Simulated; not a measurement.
**LaH₃**

Level of theory: DFT, r²SCAN, scalar-relativistic, no spin polarisation; plane waves to 500 eV with PAW datasets, 12×12×12 k-mesh, Gaussian smearing of 0.05 eV. The datasets are the program's generated set soft_2.

```xyz
4
Lattice="-1.9636 1.9636 2.8015 1.9636 -1.9636 2.8015 1.9636 1.9636 -2.8015" Properties=species:S:1:pos:R:3 pbc="T T T"
H     0.0000    1.9636    1.4008
H     1.9636    0.0000    1.4008
H     0.0000    0.0000    2.8015
La    0.0000    0.0000    0.0000
```

The chain of runs began from a structure of the Materials Project database, expanded in volume; all values here are this work's own. Such entries can be computed or ordered models and not known phases.

The cell is relaxed to zero pressure at this level.

The cell has space group I4/mmm (read at 0.01 Å). In it the stress is 0.12, 0.12, 0.03, 0.00, 0.00, 0.00 GPa, so the shape isn't fully relaxed, and the largest force component 0.000 eV/Å. Each change below starts from this cell, without further relaxation. Stress is in GPa, positive in compression, in the order xx, yy, zz, yz, xz, xy; energies are counted from the cell above.

Question: What happens when atom 1 (H) is moved by 0.05 Å along z?

Answer: The energy changes by 3.7 meV per cell, and the force on it along the shift is -0.148 eV/Å (−F/u = 2.96 eV/Å²). Stress: 0.31, -0.01, 0.04, 0.00, 0.00, 0.00. The gap on the mesh goes from 0.12 eV (close to the smearing width) to 0.15 eV (close to the smearing width).
```tsv
atom	Fx (eV/Å)	Fy	Fz
H1	0.000	0.000	-0.148
H2	0.000	0.000	0.009
H3	0.000	0.000	0.046
La4	0.000	0.000	0.093
```
In a harmonic crystal the energy would rise by −½F·u = ½ × 2.96 × 0.05² eV = 3.7 meV, which matches.

Question: A single strain component, atoms carried along, gave the stress -1.53, 0.16, -0.72, 0.00, 0.00, 0.00. Which component, and about how large?

Answer: An engineering strain of 1 % in xx; the energy changes by 1.9 meV per cell.

Question: All atoms and the cell are disturbed at random:
```
CELL_PARAMETERS angstrom
-1.95372 1.98559 2.78173
2.01775 -1.97988 2.82260
1.92745 1.95361 -2.77772
ATOMIC_POSITIONS crystal
H 0.77392 0.25706 0.52563
H 0.23872 0.74843 0.49903
H 0.47122 0.49160 0.97054
La 0.01613 0.00291 0.00481
```
Give the energy change, the stress and the forces.

Answer: 32.1 meV per cell; stress -0.23, -0.17, -0.23, -0.33, -2.15, 0.06 GPa. The gap on the mesh goes from 0.12 eV (close to the smearing width) to 0.19 eV.
```
atom  Fx (eV/Å)      Fy      Fz
  H1     -0.069  -0.289  -0.004
  H2     -0.144   0.043   0.169
  H3      0.057   0.128  -0.016
 La4      0.156   0.118  -0.149
```

No spin–orbit coupling, a notable omission for heavy elements.

The cell is a slightly elongated version of the cubic trihydride, with hydrogen in all tetrahedral and octahedral holes of an fcc La lattice. The remaining stress is more compressive in the plane than along z and so pushes back towards cubic, which suggests that the elongation is a leftover along a soft shear and not a real distortion.

The elastic response follows the La–H contacts of the tetrahedral sites, which all lie in xz or yz planes. Stretching along x therefore puts tension on xx and zz but hardly touches yy. Likewise, moving a tetrahedral hydrogen along z shortens its contacts in one plane and lengthens those in the other, hence the opposite changes in xx and yy.

Filled hydride 1s-derived bands below empty La 5d states fit the known semiconducting character of LaH₃. The near-closure of the gap is probably an underestimate typical of semilocal functionals, so it is no evidence that the trihydride is almost metallic.

Run times: 4 timed runs behind this (r2SCAN single point; inputs of 4 atoms) took 4.5 to 21 s of wall time each, on 4 threads of Arm Neoverse V2. Launch command: `dft run input.yaml --threads 4 --pin off --max-ram 7168MiB --backend cpu --events-out ev --progress --plain --runs-dir out`. The hosts were shared, and the program was a development build.
